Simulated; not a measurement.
## MgS2O7, one structure, two calculations

Cell: a Materials Project structure (computed, not necessarily an observed phase), atoms as given.

```yaml
crystal:
  lattice:
    - [4.90188, 0.00000, 0.00000]
    - [-1.93393, 6.66918, 0.00000]
    - [-0.68501, -0.55985, 8.16668]
  atoms:
    - { symbol: Mg, position: [0.00000, 0.50000, 0.00000] }
    - { symbol: Mg, position: [0.50000, 0.00000, 0.50000] }
    - { symbol: S, position: [0.50589, 0.64594, 0.76753] }
    - { symbol: S, position: [0.49411, 0.35406, 0.23247] }
    - { symbol: S, position: [0.13091, 0.25048, 0.68811] }
    - { symbol: S, position: [0.86909, 0.74952, 0.31189] }
    - { symbol: O, position: [0.73305, 0.56047, 0.81623] }
    - { symbol: O, position: [0.26695, 0.43953, 0.18377] }
    - { symbol: O, position: [0.34327, 0.68121, 0.89814] }
    - { symbol: O, position: [0.65673, 0.31879, 0.10186] }
    - { symbol: O, position: [0.59078, 0.81112, 0.66655] }
    - { symbol: O, position: [0.40922, 0.18888, 0.33345] }
    - { symbol: O, position: [0.28454, 0.47812, 0.63825] }
    - { symbol: O, position: [0.71546, 0.52188, 0.36175] }
    - { symbol: O, position: [0.89731, 0.19143, 0.56207] }
    - { symbol: O, position: [0.10269, 0.80857, 0.43793] }
    - { symbol: O, position: [0.34000, 0.14184, 0.67883] }
    - { symbol: O, position: [0.66000, 0.85816, 0.32117] }
    - { symbol: O, position: [0.05306, 0.27090, 0.85193] }
    - { symbol: O, position: [0.94694, 0.72910, 0.14807] }
```

Atoms are numbered from 1 in the order listed; like atoms form one site, named after its first atom.

First run. Method: Kohn–Sham DFT, PBE, plane waves and PAW, scalar-relativistic, 420 eV cutoff, Γ-centred 5×3×3 k-points, Fermi–Dirac smearing 0.02 eV.

| site | atom | V_zz (10²¹ V/m²) | η |
| --- | --- | --- | --- |
| Mg1 | 1 | -0.59 | 0.75 |
| Mg2 | 2 | 0.16 | 0.64 |
| S3 | 3 | 6.99 | 0.11 |
| S5 | 5 | 7.10 | 0.12 |
| O7 | 7 | 12.91 | 0.17 |
| O9 | 9 | 12.71 | 0.26 |
| O11 | 11 | 12.87 | 0.24 |
| O13 | 13 | 16.54 | 0.79 |
| O15 | 15 | 12.78 | 0.25 |
| O17 | 17 | 12.71 | 0.13 |
| O19 | 19 | 12.75 | 0.25 |

Second run. The same atoms and settings, except that the functional is r2SCAN and the cutoff is 500 eV.

Question: What does the second run give?

Answer: 

| site | atom | V_zz | η | change of V_zz |
| --- | --- | --- | --- | --- |
| Mg1 | 1 | -0.58 | 0.73 | +0.01 |
| Mg2 | 2 | 0.16 | 0.55 | 0.00 |
| S3 | 3 | 7.57 | 0.11 | +0.58 |
| S5 | 5 | 7.68 | 0.11 | +0.58 |
| O7 | 7 | 13.28 | 0.17 | +0.37 |
| O9 | 9 | 13.14 | 0.25 | +0.43 |
| O11 | 11 | 13.25 | 0.24 | +0.38 |
| O13 | 13 | 17.02 | 0.81 | +0.48 |
| O15 | 15 | 13.17 | 0.24 | +0.39 |
| O17 | 17 | 13.11 | 0.14 | +0.40 |
| O19 | 19 | 13.16 | 0.25 | +0.41 |

The largest change of V_zz is on S5, from 7.10 to 7.68. In per cent, |V_zz| changes by -3 on Mg, +8 on S, +3 on O (all sites that start above 0.5).

For the first run: At this cell the PBE pressure is 7 GPa, so with PBE the cell would grow if it were relaxed. The entry's cell may itself be off. The largest force is 1.2 eV/Å, so the atoms aren't at the calculated equilibrium and relaxing them would move these values.
For the second run: The largest force is 0.4 eV/Å, so the atoms aren't at the calculated equilibrium and relaxing them would move these values.

Cost: of two timed runs behind this (inputs of 20 atoms), the shorter took 24 s of wall time and the longer 46 s, on one thread of AMD EPYC 9R14 (Zen 4). Launch command: `dft run input.yaml --threads 1 --pin off --max-ram 2560MiB --backend cpu --events-out ev --progress --plain --runs-dir out`. The hosts were shared, and the program was a development build.
